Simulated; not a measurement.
# K$_{4}$HgP$_{2}$, a database entry at a rescaled volume

```yaml
crystal:
  lattice:
    - [2.87356, 4.97714, 0.00000]
    - [-2.87356, 4.97714, 0.00000]
    - [0.00000, -3.31809, 9.11302]
  atoms:
    - { symbol: K, position: [0.38910, 0.38910, 0.16730] }
    - { symbol: K, position: [0.61090, 0.61090, 0.83270] }
    - { symbol: Hg, position: [0.00000, 0.00000, 0.00000] }
    - { symbol: P, position: [0.08830, 0.08830, 0.26490] }
    - { symbol: P, position: [0.91170, 0.91170, 0.73510] }
    - { symbol: K, position: [0.20800, 0.20800, 0.62400] }
    - { symbol: K, position: [0.79200, 0.79200, 0.37600] }
```

Single point with PBE, no spin polarisation. Cutoff 420 eV, PAW datasets, 7×7×7 Γ-centred k mesh, fermi-dirac filling (width 0.1 eV).

Charges: Bader charges in e: K +0.74, Hg -0.35, P -1.30. In the mean K gives up most and P takes most.
Electronic structure: The gap is 0.92 eV, indirect (the least direct gap found is 0.99 eV). A semilocal functional usually gives too small a gap.
Forces: The largest is on K1 (and as large on other atoms): 0.06 eV/Å, components (0.00, 0.00, 0.06). It makes 75° with the line to a nearest neighbour, P4 at 3.44 Å.
Formation energy: -0.40 eV an atom against the elements' usual phases (free molecules for gases, crystals otherwise, with no correction for O₂ or N₂), so it is bound against them; other compounds may still compete. Relaxing would lower it.

Origin: a database entry at a rescaled volume. Caveats: no spin-orbit coupling, which can shift this gap by tenths of an eV.

The run behind this (7 atoms in its input) took 59 s (wall time) on one thread (processor not recorded). The program was a development build.
